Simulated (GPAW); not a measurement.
Crystal: YHg.

```
CELL_PARAMETERS angstrom
3.68000 0.00000 0.00000
0.00000 3.68000 0.00000
0.00000 0.00000 3.68000
ATOMIC_POSITIONS crystal
Hg 0.00000 0.00000 0.00000
Y 0.50000 0.50000 0.50000
```

* Program: GPAW 26.7.0
* Task: relaxation of cell and atoms
* Functional: RPBE
* Potentials or basis: the program's PAW data sets (release 1.2.1) made for this functional
* Cutoff: 600 eV
* Basis: pw
* k mesh: 7 × 7 × 7
* Occupations: fermi-dirac, width 0.05 eV
* Spin: no spin polarisation

At the start: pressure 5.1 GPa; volume 24.92 Å³/atom.

Question: How do energy, volume and symmetry change on relaxing?

Answer: Over 4 steps the energy falls by 28.6 meV/atom and the volume is 26.81 Å³/atom (+7.6 %); space group Pm-3m (No. 221, to 0.05 Å).

Step by step:
```csv
step,energy change (eV),largest force (eV/Å),pressure (GPa),volume (Å³)
1,0.0000,0.0000,5.15,49.84
2,-0.0242,0.0000,3.80,50.70
3,-0.0569,0.0000,0.28,53.38
4,-0.0572,0.0000,0.02,53.62
```

Final structure:
```xyz
2
Lattice="3.7709 0.0000 0.0000 0.0000 3.7709 0.0000 0.0000 0.0000 3.7709" Properties=species:S:1:pos:R:3 pbc="T T T"
Hg    0.0000    0.0000    0.0000
Y     1.8854    1.8854    1.8854
```

Caveat: the real-space grid changes only in steps as the cell moves.

Cost: the RPBE cell relaxation behind this (2 atoms in its input) took 53 s of wall time on one thread of Arm Neoverse V2. The host was shared with other jobs, which can slow a run.
